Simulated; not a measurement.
Runs of the program on CsMg3. It takes space group Pmm2 (No. 25, orthorhombic). The conventional cell has a = 3.753 Å, b = 4.901 Å, c = 8.435 Å, α = 90.00°, β = 90.00°, γ = 90.00°. Around Cs (site symmetry mm2) lie 2 Cs at 3.75 Å and 6 Mg at 4.05 to 4.09 Å. Mg (site symmetry mm2) has 6 Mg at 3.15 to 3.17 Å as nearest neighbours. Mg (site symmetry mm2) is surrounded by 4 Mg at 3.05 to 3.15 Å. Mg (site symmetry mm2) is surrounded by 6 Mg at 3.05 to 3.17 Å. The cell comes from a database or a generator and needn't be the stable form of this composition.

| level | gap on the mesh (eV) | pressure (GPa) | relaxed volume (Å³/atom) |
| --- | --- | --- | --- |
| PBE | none | 0.0 | 37.98 |
| PBEsol | none | 0.0 | 35.85 |
| RPBE | none | 0.0 | (a) |
| LDA | none | 0.0 | 33.90 |

Alike in all rows: task relaxation of cell and atoms; potentials or basis built-in PAW; no spin polarisation; cell relaxed; k mesh 5 × 5 × 3; cutoff (eV) 420; smearing fermi-dirac 0.05 eV.

Q: Estimate the missing entries.

A: (a) 40.56.

Caveats: the plane-wave basis is chosen anew once the cell has moved, so the energies of steps on either side of that aren't comparable; the PAW data sets come from PBE, with cores solved anew for the run's functional, which leaves a small shift of forces and pressure (some runs).

A k mesh can miss the band edges, and the runs leave out spin-orbit coupling on Cs.

A gap of «none» marks a metal or a gap under the smearing width.

Wall times with 4 atoms in the input: PBEsol cell relaxation, 38 s; RPBE cell relaxation, 40 s; LDA cell relaxation, 41 s; PBE cell relaxation, 42 s. They ran on 2 threads of Arm Neoverse V1. Launch command: `dft run input.yaml --threads 2 --pin off --max-ram 5632MiB --backend cpu --events-out ev --progress --plain --runs-dir out`. This isn't a like-for-like benchmark. The hosts were shared, so the times are rough. The program was a development build.
